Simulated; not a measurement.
## Density of states of CaZn₂Sb₂

```
CELL_PARAMETERS angstrom
4.44100 0.00000 0.00000
-2.22050 3.84602 0.00000
0.00000 0.00000 7.46400
ATOMIC_POSITIONS crystal
Ca 0.00000 0.00000 0.00000
Zn 0.33333 0.66667 0.63070
Zn 0.66667 0.33333 0.36930
Sb 0.33333 0.66667 0.25710
Sb 0.66667 0.33333 0.74290
```

The cell is COD entry 7221359, as deposited and not checked against the literature; nothing was relaxed.

Spin–orbit coupling is left out, though it moves levels of the heavy atoms by tenths of an eV or more.

Theory: DFT, PBE, all-electron LAPW, scalar-relativistic.

The runs use a Γ-centred 7×7×4 k mesh, Fermi–Dirac smearing of 0.05 eV, basis error target 1 meV/atom, no spin polarisation.

States per eV and cell, averaged over 0.4 eV, from -9.8 to 3.6 eV, with energies (bin centres) from the Fermi level; empty bins are left out. The partial columns, the largest 4 alone, are projections on Löwdin-orthogonalised atomic shells (those that the program's projection atoms carry: the occupied ones and, for some elements, an empty d or f shell; other empty shells have no column), summed over atoms of an element. Weights on diffuse s and p shells depend on that basis and aren't pure angular character.

```tsv
E (eV)	total	Zn 3d	Sb 5p	Sb 5s	Zn 4s
-9.7	6.34	0.82	0.06	4.89	0.33
-7.7	21.81	21.18	0.44	0.02	0.13
-7.3	27.98	26.80	0.28	0.65	0.14
-6.9	0.20	0.17	0.00	0.03	0.00
-5.3	2.00	0.06	1.12	0.03	0.72
-4.9	3.24	0.15	1.75	0.28	0.92
-4.5	2.54	0.11	1.39	0.34	0.57
-4.1	1.00	0.03	0.55	0.14	0.24
-3.7	0.80	0.02	0.58	0.03	0.11
-3.3	1.61	0.03	1.26	0.04	0.11
-2.9	2.99	0.05	2.43	0.08	0.12
-2.5	3.15	0.05	2.61	0.06	0.09
-2.1	2.88	0.06	2.39	0.04	0.07
-1.7	4.05	0.09	3.40	0.04	0.06
-1.3	3.39	0.08	2.92	0.02	0.03
-0.9	1.53	0.04	1.31	0.01	0.02
-0.5	0.70	0.02	0.60	0.00	0.01
-0.1	0.12	0.00	0.10	0.00	0.01
0.3	0.16	0.00	0.03	0.01	0.07
0.7	1.08	0.00	0.21	0.03	0.39
1.1	2.94	0.01	0.53	0.06	0.91
1.5	3.26	0.01	0.47	0.09	0.64
1.9	3.38	0.01	0.45	0.13	0.58
2.3	4.63	0.01	0.52	0.12	0.61
2.7	4.21	0.01	0.28	0.07	0.26
3.1	5.61	0.01	0.26	0.06	0.20
3.5	6.94	0.01	0.31	0.06	0.18
```

Problem. Where is the centre of the filled Zn 3d states between -14 eV and the top of the filled states?

Solution. -7.44 eV from the Fermi level.

Run time: the run behind this (5 atoms in its input) needed 1.7 min of wall time on 2 threads (processor not recorded). The program was a development build.
